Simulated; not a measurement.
A family in space group Pm-3m

These are results of DFT, PBEsol, all-electron LAPW, scalar-relativistic, not measurements.

All cells have space group Pm-3m and are held fixed (conventional cell and sites). Prototypes and MP cells are computed structures that needn't be known or stable phases of these compounds. Gaps are the smallest over the k mesh and a high-symmetry path; Bader charges come from PAW runs of the same cells. Semilocal functionals give too small gaps and can close them; gaps under 0.4 eV may also close off the mesh.

Spin–orbit coupling is left out, though it moves levels of the heavy atoms by tenths of an eV or more.

InPt3: a = 3.99 Å, b = 3.99 Å, c = 3.99 Å; In 1a (0.000 0.000 0.000), Pt 3c (0.500 0.500 0.000); 10×10×10 mesh, smearing 0.05 eV, COD 9009698, reported
HfRh3: a = 3.91 Å, b = 3.91 Å, c = 3.91 Å; Hf 1a (0.000 0.000 0.000), Rh 3c (0.000 0.500 0.500); 9×9×9 mesh, smearing 0.05 eV, COD 1537856, reported
SnPd3: a = 3.97 Å, b = 3.97 Å, c = 3.97 Å; Sn 1a (0.000 0.000 0.000), Pd 3c (0.500 0.500 0.000); 8×8×8 mesh, smearing 0.05 eV, COD 9004160, reported
InAg3: a = 4.14 Å, b = 4.14 Å, c = 4.14 Å; In 1a (0.000 0.000 0.000), Ag 3c (0.000 0.500 0.500); 9×9×9 mesh, smearing 0.05 eV, COD 1510013, reported
ScPd3: a = 3.97 Å, b = 3.97 Å, c = 3.97 Å; Sc 1a (0.000 0.000 0.000), Pd 3c (0.000 0.500 0.500); 8×8×8 mesh, smearing 0.05 eV, COD 1523568, reported
LaTl3: a = 4.80 Å, b = 4.80 Å, c = 4.80 Å; La 1a (0.000 0.000 0.000), Tl 3c (0.000 0.500 0.500); 8×8×8 mesh, smearing 0.05 eV, COD 1538104, reported

```tsv
compound	P (GPa)	gap (eV)	Bader charges (e)
InPt3	0.8	none	In +1.05, Pt -0.35
HfRh3	-3.0	none	Hf +1.65, Rh -0.55
SnPd3	0.9	none	Sn +0.89, Pd -0.30
InAg3	-0.3	none	In +0.49, Ag -0.16
ScPd3	-3.3	none	Sc +1.57, Pd -0.52
```

Predict the row of LaTl3 (no spin polarisation).

P (GPa): -0.2, gap (eV): none, Bader charges (e): La +1.21, Tl -0.40.

Timing: 12 timed runs behind this (inputs of 4 atoms) needed 15 s to 3.6 min of wall time each (median 38 s), on one thread of various Arm Neoverse and Intel Xeon processors. Launch command: `dft run input.yaml --threads 1 --pin off --max-ram 4096MiB --backend cpu --events-out ev --progress --plain --runs-dir out`. The hosts were shared with other jobs. The program was a development build.
